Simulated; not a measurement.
**Density of states of Si**

```cif
data_structure
_symmetry_space_group_name_H-M 'P 1'
_symmetry_Int_Tables_number 1
_cell_length_a 3.8493
_cell_length_b 3.8493
_cell_length_c 3.8493
_cell_angle_alpha 60.000
_cell_angle_beta 60.000
_cell_angle_gamma 60.000
_cell_volume 40.33
loop_
_atom_site_label
_atom_site_type_symbol
_atom_site_fract_x
_atom_site_fract_y
_atom_site_fract_z
_atom_site_occupancy
Si1 Si 0.75000 0.75000 0.75000 1
Si2 Si 0.50000 0.50000 0.50000 1
```

The runs use the primitive cell with vectors (0.000, 2.722, 2.722), (2.722, 0.000, 2.722), (2.722, 2.722, 0.000) Å, to which the k mesh refers.

Structure from Materials Project entry mp-149 (possibly hypothetical), not relaxed further.

The calculation used DFT, r2SCAN, all-electron LAPW, scalar-relativistic.

Sampling and basis: a Γ-centred 10×10×10 k mesh, Fermi–Dirac smearing of 0.02 eV, basis error target 0.5 meV/atom, no spin polarisation.

States per eV and cell, averaged over 0.6 eV, from -5.8 to 2.4 eV, with energies (bin centres) from the valence-band top; empty bins are left out. The partial columns, the largest 2 alone, are projections on Löwdin-orthogonalised atomic shells (those that the program's projection atoms carry: the occupied ones and, for some elements, an empty d or f shell; other empty shells have no column), summed over atoms of an element. Weights on diffuse s and p shells depend on that basis and aren't pure angular character.

```json
{"E (eV)": "-5.6", "total": "0.36", "Si 3p": "0.21", "Si 3s": "0.14"}
{"E (eV)": "-5.0", "total": "0.26", "Si 3p": "0.16", "Si 3s": "0.10"}
{"E (eV)": "-4.4", "total": "0.62", "Si 3p": "0.54", "Si 3s": "0.08"}
{"E (eV)": "-3.8", "total": "1.05", "Si 3p": "0.95", "Si 3s": "0.09"}
{"E (eV)": "-3.2", "total": "1.24", "Si 3p": "1.14", "Si 3s": "0.08"}
{"E (eV)": "-2.6", "total": "1.43", "Si 3p": "1.35", "Si 3s": "0.07"}
{"E (eV)": "-2.0", "total": "1.29", "Si 3p": "1.23", "Si 3s": "0.04"}
{"E (eV)": "-1.4", "total": "1.06", "Si 3p": "1.02", "Si 3s": "0.02"}
{"E (eV)": "-0.8", "total": "0.47", "Si 3p": "0.45", "Si 3s": "0.01"}
{"E (eV)": "-0.2", "total": "0.11", "Si 3p": "0.10", "Si 3s": "0.00"}
{"E (eV)": "1.0", "total": "0.12", "Si 3p": "0.07", "Si 3s": "0.04"}
{"E (eV)": "1.6", "total": "0.50", "Si 3p": "0.29", "Si 3s": "0.13"}
{"E (eV)": "2.2", "total": "1.03", "Si 3p": "0.57", "Si 3s": "0.27"}
```

Problem. Which of the resolved shells contributes most in the top eV of the valence band?

Solution. Si 3p, with 96 % of all states there; Si 3s follows with 2 %.

Time and hardware: the run behind this (2 atoms in its input) took 8.1 s (wall time) on one thread (processor not recorded). The program was a development build.
